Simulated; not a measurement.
# LaSi3Ru (I4mm): notebook

The runs below take LaSi3Ru through relaxation of cell and atoms, with PBE.

Everything below comes from runs of the program. Logs are shortened: lines on timing, memory, paths and dates and some standing lists are left out, and cuts for length are marked.

**1. The structure**

Symmetry: I4mm, No. 107, tetragonal system. Conventional cell: a = 4.265 Å, b = 4.265 Å, c = 9.964 Å, α = 90.00°, β = 90.00°, γ = 90.00°. Around La (site symmetry 4mm) lie 12 Si at 3.12 to 3.37 Å and 5 Ru at 3.39 to 3.42 Å. Ru (site symmetry 4mm) has 5 Si at 2.37 to 2.38 Å as nearest neighbours. Si (site symmetry 2mm) is surrounded by 2 Ru at 2.38 Å and 2 Si at 2.65 Å. Si (site symmetry 4mm) is surrounded by 1 Ru at 2.37 Å and 4 Si at 2.65 Å.

The cell is a database's computed one.

**2. Relaxation of cell and atoms, PBE**

Contents of input.yaml:

```yaml
crystal:
  lattice:
    - [-2.13272866, 2.13272866, 4.98223261]
    - [2.13272866, -2.13272866, 4.98223261]
    - [2.13272866, 2.13272866, -4.98223261]
  atoms:
    - { symbol: La, position: [0.99929371, 0.99929371, 0.0] }
    - { symbol: Ru, position: [0.65565031, 0.65565031, 0.0] }
    - { symbol: Si, position: [0.76066472, 0.26066472, 0.5] }
    - { symbol: Si, position: [0.26066472, 0.76066472, 0.5] }
    - { symbol: Si, position: [0.41772753, 0.41772753, 0.0] }
hamiltonian:
  xc: pbe
  pseudopotentials: { kind: paw }
kpoints:
  mp_grid: { grid: [9, 9, 9] }
scf:
  occupations: { method: fermi_dirac, width: 0.05 }
output:
  forces: true
  stress: true
  eigenvalues: true
  write_density: true
  write_potential: true
  elf: true
  volumetric_format: npy
relax:
  f_tol: 0.01
  max_steps: 40
  cell: { stress_tol: 0.05 }
```

Potentials or basis: built-in PAW.

On the command line:

```sh
> dft run input.yaml --threads 2 --pin off --max-ram 5632MiB --backend cpu --events-out ev --progress --plain --runs-dir out
```

The log of the run:

```text
Warning: RAYON_NUM_THREADS=2 ignored (pool sized by the plan → 2); use --threads N
Engine: dft, aarch64-unknown-linux-gnu
Pseudopotentials: kind: paw
Pseudopotential: La, paw, valence charge 11, recommended cutoff 420 eV (normal), La.paw
Pseudopotential: Ru, paw, valence charge 16, recommended cutoff 420 eV (normal), Ru.paw
Pseudopotential: Si, paw, valence charge 4, recommended cutoff 420 eV (normal), Si.paw
Functional definition: PBE
  parameter kappa = 0.804
  parameter beta = 0.06672455060314922
  exchange = pbe_x(kappa = kappa, mu = beta*pi^2/3)
  correlation = pbe_c(beta = beta)
Crystal: 5 atoms, lattice volume = 90.647 Å³
Basis set: ecut = 420 eV, 1761 PW (Γ), exchange–correlation on 80×80×80 points (8 copies of the dense FFT grid, shifted against one another)
Bands: 25, of which v1, the nominal top of the filled ones, is band 20 counted from 1 (19 counted from 0)
Symmetry: 8 space group operations
Space group: I4mm (ITA 107), of the structure as read, at distance tolerance 4.5e-5 Å
k-points: 75 of 729 (time reversal used)
Non-local potential: La, projectors of the file, l = 0: 3, l = 1: 2, l = 2: 2, l = 3: 3
Non-local potential: Ru, projectors of the file, l = 0: 3, l = 1: 2, l = 2: 2, l = 3: 1
Non-local potential: Si, projectors of the file, l = 0: 2, l = 1: 2, l = 2: 2
PAW form: soft (Blöchl's): semilocal exchange-correlation on the pseudo side does not see the compensation charge
PAW one-centre angular grid: La, 590 points (default); XC on 64 Gauss nodes
PAW one-centre angular grid: Ru, 590 points (default); XC on 64 Gauss nodes
PAW one-centre angular grid: Si, 110 points (default); XC on 64 Gauss nodes
Initial density: superposition of atomic densities (neutral atoms: chi_scale 0, normalization atom), corrected by the library's trained network
Initial wavefunctions: pseudopotential atomic-orbital guess
Functional: x = pbe(κ = 0.804, μ = 0.2195149727645171), c = pbe(β = 0.06672455060314922)
SCF iter   1: F=—  HF=-14039.768724 eV  |F-HF|=—  |Δ(HF+E_count)|=         —  Δρ=3.65e-3  dr2=7.72e-3  ethr=1.77e-3  ⟨swp⟩=5.9  Hψ=8631  notcnv=0
preconditioner: auto → Kerker (q_TF=auto, 2.371 Å⁻¹)  [metal: Δε(μ)=0.014 eV  Ē_g=8.280 eV  σ=0.050 eV  W_gap=0.07  n_scr=14 (ndim 8)  ℏωp=21.0 eV  f_vac=0.000  D(μ)=1.86/eV (n_scr^D=10)]
SCF iter   2: F=—  HF=-14039.769749 eV  |F-HF|=—  |Δ(HF+E_count)|=   1.02e-3  Δρ=2.08e-3  dr2=2.65e-3  ethr=1.98e-5  ⟨swp⟩=2.3  Hψ=3538  notcnv=0
SCF iter   3: F=—  HF=-14039.770485 eV  |F-HF|=—  |Δ(HF+E_count)|=   7.36e-4  Δρ=1.54e-3  dr2=3.63e-3  ethr=6.79e-6  ⟨swp⟩=2.1  Hψ=2690  notcnv=0  defer=1
SCF iter   4: F=—  HF=-14039.770087 eV  |F-HF|=—  |Δ(HF+E_count)|=   3.98e-4  Δρ=2.07e-4  dr2=4.51e-5  ethr=6.79e-6  ⟨swp⟩=2.0  Hψ=2382  notcnv=0  defer=1
[... 50 lines left out ...]
SCF 4 converged in 8 iterations: F = -14039.771971 eV  dr2 = 1.30e-15
relax step   4: F+E_penalty+E_count = -14039.77197131 eV  Δ(F+E_penalty+E_count) = -1.054e-4 eV  max|allowed force component| = 7.165e-3 eV/Å  Δτ_max = 0.0000 Å  P = -0.008 GPa  Ω = 91.232 Å³  stress off target by 1.85e-2 GPa  SCF on the basis re-selected at this cell (its energy is not comparable with the rows above)  (8 SCF iters)
basis re-selected at this cell: Δ(F+E_penalty+E_count) = -1.054e-4 eV, ΔP = +0.000 GPa vs the last step (what re-selecting the basis moved, of the pressure what is left beyond the Pulay correction that the steps carried, after the strain that the cell walked since its last selection, with what the two solves' SCF thresholds leave and, on support functions, any second-order correction that the steps lacked; it is no measure of the basis error at this ecutwfc). This SCF's stress stands 1.85e-2 GPa from its target on what of the cell is left free (relax.cell.stress_tol is 5.00e-2 GPa) and its largest allowed force component is 7.16e-3 eV/Å (relax.f_tol is 1.00e-2 eV/Å): within both
SCF converged after 8 iterations
Free energy (F): -14039.771971 eV
Harris-Foulkes:  -14039.771971 eV  (|F-HF|=1.82e-12)
Internal energy: -14039.756521 eV  (E = F + TS)
E sigma→0 (E₀):  -14039.764246 eV
Entropy (-TS):   -0.015450 eV (-3.090 meV/atom)
Fermi energy:    12.559536 eV
--- Per-component energies (eV) ---
  E_band       = -155.495119
  E_kinetic    = 833.650749
  E_local      = -2615.964756  (includes V_loc(G=0)·N_el)
  E_nonlocal   = 515.432656
  E_hartree    = 968.268527
  E_xc         = -499.173164
  E_vxc        = -532.037463  (∫ρ·V_xc dr)
  E_paw        = -10415.461205  (= ΣΔE_a)
  E_vpaw       = -293.113223  (= ΣTr[D̂ρ^β])
  E_aug_tail   = -0.000137  (compensation charges beyond the density's cutoff)
  E_ewald      = -2826.509192
  E_smearing   = -0.015450  (= −TS)
  E_closure    = 0.000000  (closes the sum)
  Σ components = -14039.771971   (vs F -14039.771971, Δ=0.00e0)
--- Forces (eV/Å), atoms counted from 1 ---
  atom   1  La    -0.00000000    -0.00000000    -0.00028664
  atom   2  Ru     0.00000000    -0.00000000    -0.00148672
  atom   3  Si     0.00000000     0.00000000     0.00446917
  atom   4  Si    -0.00000000    -0.00000000     0.00446917
  atom   5  Si    -0.00000000    -0.00000000    -0.00716498
  max |Σ_I F_I| component: 7.52e-9 eV/Å
--- Stress (GPa, compression-positive) ---
       -0.002054       0.000000      -0.000000
        0.000000      -0.002054       0.000000
       -0.000000       0.000000      -0.018518
  P = ⅓ Tr σ = -0.0075 GPa (-0.075 kbar)
--- Band table (eV; the first three rows and the last of 75) ---
  k-point 0: bands = ["-59.5057", "-29.5745", "-29.5745", "-29.5697", "-19.5191", "-3.4696", "-3.2328", "-3.2328", "1.4282", "6.3511", "6.6651", "8.1816", "8.1816", "9.3401", "9.7550", "10.6058", "10.8289", "11.7553", "11.7553", "13.0972", "13.0972", "14.2225", "14.8485", "14.9530", "15.0447"]
  k-point 1: bands = ["-59.5057", "-29.5750", "-29.5749", "-29.5696", "-19.5150", "-3.4601", "-3.2887", "-3.2674", "1.6631", "6.1971", "6.3608", "7.9209", "8.4256", "9.6390", "10.2722", "10.4338", "10.6934", "11.8288", "11.8782", "12.1888", "12.9217", "14.3700", "14.9070", "15.0267", "15.0322"]
  k-point 2: bands = ["-59.5056", "-29.5762", "-29.5761", "-29.5693", "-19.5048", "-3.4518", "-3.3869", "-3.3534", "2.2763", "5.4697", "6.2000", "7.8673", "8.8588", "9.4361", "9.9450", "10.5342", "10.9978", "11.1710", "11.8492", "12.2481", "13.1700", "14.6343", "14.9152", "15.0482", "15.0500"]
  k-point 74: bands = ["-59.5057", "-29.5750", "-29.5745", "-29.5699", "-19.5149", "-3.6113", "-3.2862", "-3.2331", "2.3547", "5.2257", "6.2224", "8.5030", "8.6877", "8.8988", "10.4122", "10.4867", "10.7591", "11.1607", "13.0114", "13.5637", "13.8141", "14.3099", "14.4826", "14.8114", "15.0816"]
--- Relaxed structure (3 steps of the walk, 3 accepted, 1 SCFs on fresh bases) ---
  F+E_penalty+E_count = -14039.77197131 eV   max|allowed force component| = 7.165e-3 eV/Å   (the final SCF, on the basis selected at the relaxed cell)
  cell:  # Å, volume = 91.2322 Å³
    - [-2.1365972246330296, 2.1365972246330296, 4.996234774120406]
    - [2.1365972246330296, -2.1365972246330296, 4.996234774120406]
    - [2.1365972246330296, 2.1365972246330296, -4.996234774120406]
  atoms:
    - { symbol: La, position: [0.9992208305332143, 0.9992208305332143, -1.1414745038387827e-33] }
    - { symbol: Ru, position: [0.6554138792787233, 0.6554138792787233, -4.296259305316837e-34] }
    - { symbol: Si, position: [0.7609121656029159, 0.2609121656029161, 0.49999999999999994] }
    - { symbol: Si, position: [0.2609121656029161, 0.7609121656029159, 0.49999999999999994] }
    - { symbol: Si, position: [0.41754194898223, 0.41754194898223, -9.846011216886802e-34] }
```

v_z.tsv:

```text
# z_ang	v_es[eV]	v_tot[eV]
# format = dft-planar-average/11
# xc	pbe
# density_cutoff_ev	1680
# datasets	La=:simpson_from_first_knot:soft	Ru=:simpson_from_first_knot:soft	Si=:simpson_from_first_knot:soft
# lattice	-2.136597225	2.136597225	4.996234774
# lattice	2.136597225	-2.136597225	4.996234774
# lattice	2.136597225	2.136597225	-4.996234774
# sites	5
# site	57	-0.000000000	0.000000000	9.984683721
# site	44	-0.000000000	0.000000000	6.549203230
# site	14	0.000000000	2.136597225	2.607156870
# site	14	2.136597225	0.000000000	2.607156870
# site	14	-0.000000000	0.000000000	4.172275210
0.000000	-1.309127e0	-1.379540e1
0.145972	-1.204859e0	-1.367209e1
0.291944	-8.905074e-1	-1.330133e1
0.437916	-3.649735e-1	-1.268334e1
0.583887	3.651027e-1	-1.182450e1
0.729859	1.278650e0	-1.074442e1
[... 32 lines left out ...]
5.546931	-8.905074e-1	-1.330133e1
5.692903	-1.204859e0	-1.367209e1
```

It took 57 s on 2 threads of Arm Neoverse V1, shared host; peak memory 0.48 GiB.

Results:

```yaml
Free_energy: -14039.7720 eV
Relaxed_volume: 18.25 Å³/atom
Relaxed_cell: a = 5.839 Å, b = 5.839 Å, c = 5.839 Å, α = 137.07°, β = 137.07°, γ = 62.33°
Space_group_after_relaxing_to_0.05_Å: I4mm (No. 107)
Energy_gained_by_relaxing: 0.4 meV/atom
Ionic_steps: 4
Pressure_after_relaxing: 0.0 GPa
Largest_force_after_relaxing: 0.007 eV/Å
Band_gap_on_the_k_mesh: none (metal or under the smearing width)
```

Forces in eV/Å, atoms in the order of the input:
```
La   0.000  0.000  0.000
Ru   0.000  0.000 -0.001
Si   0.000  0.000  0.004
Si   0.000  0.000  0.004
Si   0.000  0.000 -0.007
```

The path:
| step | energy change (eV) | largest force (eV/Å) | volume (Å³) |
| --- | --- | --- | --- |
| 1 | 0.0000 | 0.0704 | 90.65 |
| 2 | -0.0016 | 0.0092 | 91.39 |
| 3 | -0.0018 | 0.0072 | 91.23 |
| 4 | -0.0019 | 0.0072 | 91.23 |

Final structure:
```
La Ru Si
1.0
    -2.13660    2.13660    4.99623
     2.13660   -2.13660    4.99623
     2.13660    2.13660   -4.99623
La Ru Si
1 1 3
Cartesian
  0.0000 0.0000 9.9847
  0.0000 0.0000 6.5492
  0.0000 2.1366 2.6072
  2.1366 0.0000 2.6072
  0.0000 0.0000 4.1723
```

Levels at points of the mesh, in eV from the Fermi level:
```csv
k point,band 16,band 17,band 18,band 19,band 20,band 21,band 22,band 23,band 24,band 25
"(0.00, 0.00, 0.00)",-1.95,-1.73,-0.80,-0.80,0.54,0.54,1.66,2.29,2.39,2.49
```

Caveat: the plane-wave basis is chosen anew once the cell has moved, so the energies of steps on either side of that aren't comparable.

**3. Relaxation of cell and atoms, PBE, target pressure 2 GPa, at which the enthalpy is minimised**

input.yaml: that of step 2 with these lines changed.

```diff
@@ -29,2 +29,2 @@
   max_steps: 40
-  cell: { stress_tol: 0.05 }
+  cell: { stress_tol: 0.05, p_target: 2.0 }
```

Potentials or basis: built-in PAW.

On the command line:

```sh
> dft run input.yaml --threads 2 --pin off --max-ram 5632MiB --backend cpu --events-out ev --progress --plain --runs-dir out
```

Wall time 84 s (2 threads of Arm Neoverse V1, shared host); peak memory 0.49 GiB.

The run converged. Its results:

* Free energy: -14039.7627 eV
* Relaxed volume: 17.94 Å³/atom
* Relaxed cell: a = 5.808 Å, b = 5.808 Å, c = 5.808 Å, α = 137.10°, β = 137.10°, γ = 62.28°
* Space group after relaxing (to 0.05 Å): I4mm (No. 107)
* Energy change on relaxing (the enthalpy is what falls): +1.5 meV/atom
* Ionic steps: 6
* Pressure after relaxing: 2.0 GPa
* Band gap on the k mesh: none (metal or under the smearing width)

The path:
```tsv
step	energy change (eV)	largest force (eV/Å)	volume (Å³)
1	0.0000	0.0704	90.65
2	0.0109	0.0585	89.45
3	0.0074	0.0281	89.70
4	0.0070	0.0119	89.73
5	0.0072	0.0008	89.71
6	0.0073	0.0008	89.71
```

Final structure:
```yaml
crystal:
  lattice:
    - [-2.12402, 2.12402, 4.97140]
    - [2.12402, -2.12402, 4.97140]
    - [2.12402, 2.12402, -4.97140]
  atoms:
    - { symbol: La, position: [0.99974, 0.99974, 0.00000] }
    - { symbol: Ru, position: [0.65488, 0.65488, 0.00000] }
    - { symbol: Si, position: [0.76136, 0.26136, 0.50000] }
    - { symbol: Si, position: [0.26136, 0.76136, 0.50000] }
    - { symbol: Si, position: [0.41665, 0.41665, 0.00000] }
```

Levels at points of the mesh, in eV from the Fermi level:
| k point | band 17 | band 18 | band 19 | band 20 | band 21 | band 22 | band 23 | band 24 |
| --- | --- | --- | --- | --- | --- | --- | --- | --- |
| (0.00, 0.00, 0.00) | -1.75 | -0.83 | -0.83 | 0.57 | 0.57 | 1.67 | 2.35 | 2.43 |

Caveat: the plane-wave basis is chosen anew once the cell has moved, so the energies of steps on either side of that aren't comparable.

**4. Relaxation of cell and atoms, PBE, target pressure 5 GPa, at which the enthalpy is minimised**

input.yaml: that of step 3 with these lines changed.

```diff
@@ -22,6 +22,2 @@
   eigenvalues: true
-  write_density: true
-  write_potential: true
-  elf: true
-  volumetric_format: npy
 relax:
@@ -29,2 +25,2 @@
   max_steps: 40
-  cell: { stress_tol: 0.05, p_target: 2.0 }
+  cell: { stress_tol: 0.05, p_target: 5.0 }
```

On the command line:

```sh
> dft run input.yaml --threads 2 --pin off --max-ram 5632MiB --backend cpu --events-out ev --progress --plain --runs-dir out
```

It took 79 s on 2 threads of Arm Neoverse V1, shared host; peak memory 0.48 GiB.

The run converged. Its results:

| Quantity | Value |
| --- | --- |
| Free energy | -14039.7186 eV |
| Relaxed volume | 17.54 Å³/atom |
| Relaxed cell | a = 5.768 Å, b = 5.768 Å, c = 5.768 Å, α = 137.15°, β = 137.15°, γ = 62.20° |
| Space group after relaxing (to 0.05 Å) | I4mm (No. 107) |
| Energy change on relaxing (the enthalpy is what falls) | +10.3 meV/atom |
| Ionic steps | 6 |
| Pressure after relaxing | 5.0 GPa |
| Largest force after relaxing | 0.009 eV/Å |
| Band gap on the k mesh | none (metal or under the smearing width) |

Forces in eV/Å, atoms in the order of the input:
```
La   0.000  0.000  0.003
Ru   0.000  0.000  0.001
Si   0.000  0.000 -0.007
Si   0.000  0.000 -0.007
Si   0.000  0.000  0.009
```

The path:
```csv
step,energy change (eV),largest force (eV/Å),volume (Å³)
1,0.0000,0.0704,90.65
2,0.0909,0.1434,86.61
3,0.0492,0.0579,87.74
4,0.0497,0.0347,87.72
5,0.0510,0.0088,87.68
6,0.0515,0.0087,87.68
```

Final structure:
```
La Ru Si
1.0
    -2.10669    2.10669    4.93879
     2.10669   -2.10669    4.93879
     2.10669    2.10669   -4.93879
La Ru Si
1 1 3
Direct
  0.00034 0.00034 0.00000
  0.65417 0.65417 0.00000
  0.76196 0.26196 0.50000
  0.26196 0.76196 0.50000
  0.41558 0.41558 0.00000
```

Levels at points of the mesh, in eV from the Fermi level:
```tsv
k point	band 18	band 19	band 20	band 21	band 22	band 23
(0.00, 0.00, 0.00)	-0.86	-0.86	0.62	0.62	1.69	2.44
```

Caveat: the plane-wave basis is chosen anew once the cell has moved, so the energies of steps on either side of that aren't comparable. The run has no spin-orbit coupling, so splittings on La are missing.

**5. Relaxation of cell and atoms, PBE, target pressure 10 GPa, at which the enthalpy is minimised**

input.yaml: that of step 4 with these lines changed.

```diff
@@ -25,2 +25,2 @@
   max_steps: 40
-  cell: { stress_tol: 0.05, p_target: 5.0 }
+  cell: { stress_tol: 0.05, p_target: 10.0 }
```

On the command line:

```sh
> dft run input.yaml --threads 2 --pin off --max-ram 5632MiB --backend cpu --events-out ev --progress --plain --runs-dir out
```

It took 1.7 min on 2 threads of Arm Neoverse V1, shared host; peak memory 0.49 GiB.

The run converged. Its results:

- Free energy: -14039.5833 eV
- Relaxed volume: 16.95 Å³/atom
- Relaxed cell: a = 5.711 Å, b = 5.711 Å, c = 5.711 Å, α = 137.26°, β = 137.26°, γ = 62.03°
- Space group after relaxing (to 0.05 Å): I4mm (No. 107)
- Energy change on relaxing (the enthalpy is what falls): +37.3 meV/atom
- Ionic steps: 8
- Pressure after relaxing: 10.0 GPa
- Band gap on the k mesh: none (metal or under the smearing width)

The path:
```tsv
step	energy change (eV)	largest force (eV/Å)	volume (Å³)
1	0.0000	0.0704	90.65
2	0.4078	0.2857	81.99
3	0.1692	0.1047	85.05
4	0.1805	0.1162	84.86
5	0.1861	0.0232	84.75
6	0.1859	0.0137	84.76
7	0.1857	0.0005	84.76
8	0.1867	0.0006	84.76
```

Final structure:
```
La Ru Si
1.0
    -2.08078    2.08078    4.89413
     2.08078   -2.08078    4.89413
     2.08078    2.08078   -4.89413
La Ru Si
1 1 3
Direct
  0.00106 0.00106 0.00000
  0.65314 0.65314 0.00000
  0.76271 0.26271 0.50000
  0.26271 0.76271 0.50000
  0.41438 0.41438 0.00000
```

Levels at points of the mesh, in eV from the Fermi level:
```tsv
k point	band 16	band 17	band 18	band 19	band 20	band 21	band 22	band 23	band 24	band 25
(0.00, 0.00, 0.00)	-2.13	-1.84	-0.91	-0.91	0.69	0.69	1.72	2.56	2.57	2.70
```

Caveat: the plane-wave basis is chosen anew once the cell has moved, so the energies of steps on either side of that aren't comparable.

(Part 1 of 2 ends here.)
